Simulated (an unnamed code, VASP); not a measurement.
# TiS: VASP beside the unnamed code

INCAR

```
PREC = Accurate
ENCUT = 520
EDIFF = 1E-6
ISMEAR = -1
SIGMA = 0.1
LREAL = False
LASPH = True
NELM = 150
ALGO = Normal
ISIF = 2
LWAVE = False
LCHARG = True
LMAXMIX = 4
LDAU = True
LDAUTYPE = 2
LDAUL = 2 -1
LDAUU = 6.2 0
LDAUJ = 0 0
LDAUPRINT = 1
GGA = RP
LELF = True
LVHAR = True
NBANDS = 16
```

Contents of KPOINTS:

```
regular mesh
0
Gamma
  9 9 8
```

The input POSCAR:

```
TiS
1.0
    3.2230144121      0.0000000000      0.0000000000
   -1.6115072061      2.7912123577      0.0000000000
    0.0000000000      0.0000000000      3.1735829678
Ti S
1 1
Direct
    0.6666666667      0.3333333333      0.0000000000
    0.0000000000      0.0000000000      0.5000000000
```

input.yaml

```yaml
crystal:
  lattice:
    - [3.2230144121, 0.0, 0.0]
    - [-1.6115072061, 2.7912123577, 0.0]
    - [0.0, 0.0, 3.1735829678]
  atoms:
    - { symbol: Ti, position: [0.6666666667, 0.3333333333, 0.0] }
    - { symbol: S, position: [0.0, 0.0, 0.5] }
kpoints:
  mp_grid: { grid: [9, 9, 8] }
scf:
  occupations: { method: fermi_dirac, width: 0.1 }
hamiltonian:
  xc: rpbe
  pseudopotentials: { kind: all_electron, lapw: { basis_error: 0.002 } }
  hubbard:
    sites: [{ species: Ti, l: d, u_eff: 6.2 }]
    double_counting: fll
    projectors: ortho-atomic
output:
  forces: true
  stress: true
  eigenvalues: true
  hubbard: {}
```

Change from the starting cell: volume scaled by 0.96.

Alike in both runs: task single point; functional RPBE; k mesh 9 × 9 × 8; occupations fermi-dirac, width 0.1 eV; no spin polarisation; Hubbard terms Ti d U = 6.2 eV.

|  | VASP | unnamed code |
| --- | --- | --- |
| version | VASP 6.6.1 | unnamed code |
| potentials or method | VASP PAW PBE potentials, release 64 (Ti_sv, S) | all-electron LAPW, scalar-relativistic |
| plane-wave cutoff (eV) | 520 | see its input |

VASP gave:

- gap on the k mesh at the Fermi level (eV): none
- pressure (GPa): 22.1
- largest component of the traceless stress (GPa): 3.34

Problem. Which values does the unnamed code return?

Solution. gap on the k mesh at the Fermi level (eV): none; pressure (GPa): 28.2; largest component of the traceless stress (GPa): 5.76.

The programs project onto different local orbitals, so the same U acts differently. A gap of «none» marks a metal or a gap that the smearing closes. The unnamed code ran all-electron here, so the differences hold the error of VASP's frozen core and of both bases.

Caveats: U without spin polarisation on a metal has little footing; the PAW data sets were made with another functional, which shifts forces and pressure a little (VASP); U is the effective U less J, on atomic orbitals that reach past the spheres (unnamed code).

Cost of the runs:

- unnamed code: 45 s of wall time on 1 thread of an Intel Xeon Platinum 8375C (Ice Lake), started by `dft run input.yaml --threads 1 --pin off --max-ram 2560MiB --backend cpu --events-out ev --progress --plain --runs-dir out`.

Each time is that of a single run on a host shared with other jobs, which can slow it. A run may also have computed things that aren't shown. The unnamed code was a development build.
